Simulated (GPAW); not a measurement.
# TaTi3 (P4/mmm) in GPAW: notebook

Runs on TaTi3. Level: PBEsol. Tasks: single point.

All numbers are computed with GPAW 26.7.0; they aren't measurements. Logs are shortened: lines on timing, memory, paths and dates and some standing lists are left out, and cuts for length are marked. The log counts tension as positive stress, the text compression.

## 1. The structure

Symmetry: P4/mmm, No. 123, tetragonal system. The conventional cell has a = 4.133 Å, b = 4.133 Å, c = 3.968 Å, α = 90.00°, β = 90.00°, γ = 90.00°. Ta (site symmetry 4/mmm) has 12 Ti at 2.86 to 2.92 Å as nearest neighbours. Ti (site symmetry 4/mmm) has 8 Ti at 2.86 Å and 4 Ta at 2.92 Å as nearest neighbours. Ti (site symmetry mmm) has 4 Ta at 2.86 Å and 8 Ti at 2.86 to 2.92 Å as nearest neighbours.

The cell comes from a database or a generator and needn't be the stable form of this composition.

## 2. Single point, PBEsol, 16.94 Å³/atom

Contents of run.py:

```python
from ase import Atoms
from ase.dft.bandgap import bandgap
from ase.io import write
from ase.units import GPa
from gpaw import GPAW, PW, setup_paths

setup_paths.insert(0, '.')

atoms = Atoms(['Ta', 'Ti', 'Ti', 'Ti'],
              cell=[[4.133054, 0.0, 0.0],
                    [0.0, 4.133054, 0.0],
                    [0.0, 0.0, 3.96773184]],
              scaled_positions=[[0.0, 0.0, 0.0],
                                [0.5, 0.5, 0.0],
                                [0.5, 0.0, 0.5],
                                [0.0, 0.5, 0.5]],
              pbc=True)

calc = GPAW(mode=PW(600),
            xc='PBEsol',
            kpts={'size': (7, 7, 7), 'gamma': True},
            occupations={'name': 'fermi-dirac', 'width': 0.05},
            nbands=45,
            convergence={'density': 1e-05, 'energy': 1e-05},
            maxiter=150,
            txt='gpaw.txt')
atoms.calc = calc
energy = atoms.get_potential_energy()
forces = atoms.get_forces()
stress = atoms.get_stress()
calc.write('gs.gpw')
write('result.traj', atoms)
print(f'Energy: {energy:.6f} eV')
print('Forces (eV/A):')
print(forces.round(4))
print('Stress (GPa):', (stress / GPa).round(3))
print('Fermi level:', round(calc.get_fermi_level(), 4), 'eV')
print(f'Gap: {bandgap(calc)[0]:.4f} eV, direct: {bandgap(calc, direct=True)[0]:.4f} eV')
```

Potentials or basis: PAW data sets generated in the run's folder for this functional, pw.

The run is started by

```bash
gpaw-setup -f PBEsol Ta Ti
OMP_NUM_THREADS=1 python run.py
```

gpaw.txt:

```text
__  _  _
 | _ |_)|_||  |
 |__||  | ||/\| - 26.7.0

Input parameters:
  mode=PW(ecut=600.0),
  convergence={'density': 1e-05, 'energy': 1e-05},
  kpts=MonkhorstPack(size=(7, 7, 7), gamma=True),
  maxiter=150,
  nbands=45,
  occupations=Occupations(name='fermi-dirac', width=0.05),
  xc=XC(name='PBEsol')

Diagonalizing LCAO Hamiltonian
Converting LCAO to pw mode
    .---------.
   /|         |
  / |         |
 *  |         |
 | Ti         |
 |  .---------.
 | /  Tii    /
 |/         /
 Ta--------*

Atoms  # Å, Bohr magnetons
|   | symbol |        x |        y |        z |    initial magnetic moments |
|---|--------|----------|----------|----------|-----------------------------|
| 0 |     Ta | 0.000000 | 0.000000 | 0.000000 | ( 0.0000,  0.0000,  0.0000) |
| 1 |     Ti | 2.066527 | 2.066527 | 0.000000 | ( 0.0000,  0.0000,  0.0000) |
| 2 |     Ti | 2.066527 | 0.000000 | 1.983866 | ( 0.0000,  0.0000,  0.0000) |
| 3 |     Ti | 0.000000 | 2.066527 | 1.983866 | ( 0.0000,  0.0000,  0.0000) |

Unit cell  # Å
| periodic |        x |        y |        z |  lengths |    angles |
|----------|----------|----------|----------|----------|-----------|
|      yes | 4.133054 | 0.000000 | 0.000000 | 4.133054 | 90.000000 |
|      yes | 0.000000 | 4.133054 | 0.000000 | 4.133054 | 90.000000 |
|      yes | 0.000000 | 0.000000 | 3.967732 | 3.967732 | 90.000000 |

Number of symmetries: 16
Symmetry operations  # r_c * U_cc + t_c -> r_c
|    | kind |            matrix            |
|----|------|------------------------------|
|  0 |  E   |  1, 0, 0,  0, 1, 0,  0, 0, 1 |
|  1 |  σ   |  1, 0, 0,  0, 1, 0,  0, 0,-1 |
|  2 |  σ   |  1, 0, 0,  0,-1, 0,  0, 0, 1 |
|  3 |  C2  |  1, 0, 0,  0,-1, 0,  0, 0,-1 |
|  4 |  σ   |  0, 1, 0,  1, 0, 0,  0, 0, 1 |
|  5 |  C2  |  0, 1, 0,  1, 0, 0,  0, 0,-1 |
|  6 |  C4  |  0, 1, 0, -1, 0, 0,  0, 0, 1 |
|  7 |  S4  |  0, 1, 0, -1, 0, 0,  0, 0,-1 |
|  8 |  C4  |  0,-1, 0,  1, 0, 0,  0, 0, 1 |
|  9 |  S4  |  0,-1, 0,  1, 0, 0,  0, 0,-1 |
| 10 |  σ   |  0,-1, 0, -1, 0, 0,  0, 0, 1 |
| 11 |  C2  |  0,-1, 0, -1, 0, 0,  0, 0,-1 |
| 12 |  σ   | -1, 0, 0,  0, 1, 0,  0, 0, 1 |
| 13 |  C2  | -1, 0, 0,  0, 1, 0,  0, 0,-1 |
| 14 |  C2  | -1, 0, 0,  0,-1, 0,  0, 0, 1 |
| 15 |  i   | -1, 0, 0,  0,-1, 0,  0, 0,-1 |

BZ-sampling:
  Number of BZ points: 343
  Number of IBZ points: 40

  Monkhorst-Pack size: [7, 7, 7]
  Monkhorst-Pack shift: [0, 0, 0]

K-points  # in reciprocal-cell coordinates
|     |                                coordinates |     weight |
|-----|--------------------------------------------|------------|
|   0 | (  0.00000000,   0.00000000,   0.00000000) | 0.00291545 |
|   1 | (  0.00000000,   0.00000000,   0.14285714) | 0.00583090 |
|   2 | (  0.00000000,   0.00000000,   0.28571429) | 0.00583090 |
|   3 | (  0.00000000,   0.00000000,   0.42857143) | 0.00583090 |
|   4 | (  0.14285714,   0.00000000,   0.00000000) | 0.01166181 |
|   5 | (  0.14285714,   0.00000000,   0.14285714) | 0.02332362 |
|   6 | (  0.14285714,   0.00000000,   0.28571429) | 0.02332362 |
|   7 | (  0.14285714,   0.00000000,   0.42857143) | 0.02332362 |
|   8 | (  0.14285714,   0.14285714,   0.00000000) | 0.01166181 |
|   9 | (  0.14285714,   0.14285714,   0.14285714) | 0.02332362 |
| ... |                                            |            |
|  39 | (  0.42857143,   0.42857143,   0.42857143) | 0.02332362 |

Plane wave coefficients: 2283
Cutoff: 600.0 eV

Spin-components: 1 (collinear spins)
Bands:           45
Projectors:      24
Spin-degeneracy: 2
Datatype:        complex128

Parallelization:
  kpt:    1
  domain: 1
  band:   1

Density:
  Valence electrons: 49.0
  Components: 1
  Grid points: [24 24 24]
  Charge: 0.0  # |e|

Potential:
  Grid points: [24 24 24]

species:
  Ta:
    name:    Tantalum
    Z:       73.0
    valence: 13
    core:    60
    charge:  0.0  # [|e|]
    compensation charges:
      type: gauss
      rc: 0.42  # [Å]
      lmax: 2
    cutoffs:
      filter: 2.36  # [Å]
      core: 3.45  # [Å]
    projectors
    | kind |    occ | energy [eV] | rcut [Å] |
    |------|--------|-------------|----------|
    |   5s |  2.000 |     -72.818 |    1.365 |
    |   6s |  2.000 |      -5.457 |    1.365 |
    |   5p |  6.000 |     -39.444 |    1.349 |
    |   6p |  0.000 |      -1.369 |    1.349 |
    |   5d |  3.000 |      -3.632 |    1.307 |
    |    d |        |      23.579 |    1.307 |

    Using partial waves for Ta as LCAO basis

  Ti:
    name:    Titanium
    Z:       22.0
    valence: 12
    core:    10
    charge:  0.0  # [|e|]
    compensation charges:
      type: gauss
      rc: 0.38  # [Å]
      lmax: 2
    cutoffs:
      filter: 2.23  # [Å]
      core: 1.02  # [Å]
    projectors
    | kind |    occ | energy [eV] | rcut [Å] |
    |------|--------|-------------|----------|
    |   3s |  2.000 |     -62.441 |    1.270 |
    |   4s |  2.000 |      -4.477 |    1.270 |
    |   3p |  6.000 |     -38.776 |    1.058 |
    |   4p |  0.000 |      -1.449 |    1.058 |
    |   3d |  2.000 |      -4.275 |    1.058 |
    |    d |        |      22.937 |    1.058 |

    Using partial waves for Ti as LCAO basis

Reference energy: -493639.383252  # eV

eigensolver:
  PPCG
  Converge bands: occupied
  niter=2

density mixing:
  MSR1-Mixer
  Pratt-step length: 0.05
  Maximum mixing coefficient: 0.75
  Old densities: 10
  SVD Regularization: 0.005
  Good broyden scale: 1.0
  Trust region scale: 1.0
  Backstep threshold: 4.0
  History deletion threshold: 6.0
  Fourier metric: weight=20.0, sigma=0.015

occupation numbers:
  Fermi-Dirac:
    width: 0.0500  # eV

poisson solver:
  ecut: 4800.0  # eV

xc functional:
  name: PBEsol with 2 nearest neighbor stencil

convergence criteria:
- Maximum integral of absolute [dens]ity change: 1e-05 electrons / valence electron
- Maximum [total energy] change in last 3 cyles: 1e-05 eV / valence electron
- Maximum integral of absolute [eigenst]ate change: 4e-08 eV^2 / valence electron
maximum number of iterations: 150

SCF iterations
|iter     | |      energy | eigst |  dens |
|---------|-|-------------|-------|-------|
|iter:   1| |  -32.587824 | -0.00 |       |
|iter:   2| |  -32.430643 | -2.25 | -1.26 |
|iter:   3| |  -31.930089 | -0.87 | -1.28 |
|iter:   4| |  -31.983564 | -1.77 | -1.60 |
|iter:   5| |  -31.721212 | -2.29 | -1.49 |
|iter:   6| |  -31.723771 | -3.58 | -2.05 |
|iter:   7| |  -31.728060 | -3.32 | -2.18 |
|iter:   8| |  -31.727699 | -4.02 | -2.77 |
|iter:   9| |  -31.727719c| -5.42 | -3.42 |
|iter:  10| |  -31.727725c| -6.52 | -4.11 |
|iter:  11| |  -31.727724c| -7.98c| -4.81 |
|iter:  12| |  -31.727725c| -8.40c| -5.45c|

Converged in 12 steps
Energy contributions relative to reference atoms: (reference = -493639.383252)

Energy contributions:
  Kinetic:          24.799842
  Coulomb:         -23.819766
  Zero:             -0.202588
  External:          0.000000
  Xc:              -32.477539
  Entropy:          -0.055348
  Spinorbit:         0.000000
  ----------------------------
  Free energy:     -31.755398
  Extrapolated:    -31.727725

dipole moment: (-28.066137, -28.066137, -26.944235)  # |e|*Ang

Fermi level: 9.649
Eigenvalues  # (at kpt = [0.000, 0.000, 0.000])
| band index |      eig [eV] | occ [0-2] |
|------------|---------------|-----------|
|          0 |       -57.499 |     2.000 |
|        ... |               |           |
|         15 |       -22.762 |     2.000 |
|         16 |         2.876 |     2.000 |
|         17 |         6.214 |     2.000 |
|         18 |         6.235 |     2.000 |
|         19 |         6.825 |     2.000 |
|         20 |         7.304 |     2.000 |
[... 8 lines left out ...]
|         29 |        12.516 |     0.000 |
|         30 |        13.221 |     0.000 |
|        ... |               |           |
|         44 |        22.917 |     0.000 |

No gap
No difference between direct/indirect transitions

Forces  # eV/Ang
|        x |        y |       z |
|----------|----------|---------|
|  0.00000 |  0.00000 | 0.00000 |  # Ta   0
| -0.00000 | -0.00000 | 0.00000 |  # Ti   1
|  0.00000 |  0.00000 | 0.00000 |  # Ti   2
|  0.00000 |  0.00000 | 0.00000 |  # Ti   3

Stress tensor  # eV/Ang^3
|         x |         y |        z |
|-----------|-----------|----------|
| -0.001072 |  0.000000 | 0.000000 |
|  0.000000 | -0.001072 | 0.000000 |
|  0.000000 |  0.000000 | 0.001914 |

# Writing to gs.gpw (mode='')
```

stdout:

```text
Energy: -31.727725 eV
Forces (eV/A):
[[ 0.  0.  0.]
 [-0. -0.  0.]
 [ 0.  0.  0.]
 [ 0.  0.  0.]]
Stress (GPa): [-0.172 -0.172  0.307  0.     0.     0.   ]
Fermi level: 9.6487 eV
Gap: 0.0000 eV, direct: 0.0000 eV
```

Run time: 1.9 min. Hardware: 1 thread of Intel Xeon Platinum 8259CL at 2.50GHz (Skylake/Cascade Lake), shared host; peak memory 0.24 GiB.

What came out:

```
Free energy            : -31.7554 eV
Pressure               : 0.0 GPa
Band gap on the k mesh : none (metal or under the smearing width)
```

Caveat: the density grid can change from cell to cell, which puts small steps into energies and stress.

## 3. Single point, PBEsol, 17.30 Å³/atom

Edit run.py of step 2 so:

```diff
@@ -11,3 +11,3 @@
                     [0.0, 4.133054, 0.0],
-                    [0.0, 0.0, 3.96773184]],
+                    [0.0, 0.0, 4.05039292]],
               scaled_positions=[[0.0, 0.0, 0.0],
```

Potentials or basis: PAW data sets generated in the run's folder for this functional, pw.

The run is started by

```bash
gpaw-setup -f PBEsol Ta Ti
OMP_NUM_THREADS=1 python run.py
```

Run time: 1.9 min. Hardware: 1 thread of Intel Xeon Platinum 8259CL at 2.50GHz (Skylake/Cascade Lake), shared host; peak memory 0.24 GiB.

The run converged. Its results:

| Property | Result |
| --- | --- |
| Free energy | -31.7482 eV |
| Pressure | -2.6 GPa |
| Band gap on the k mesh | none (metal or under the smearing width) |

Caveat: the density grid can change from cell to cell, which puts small steps into energies and stress.
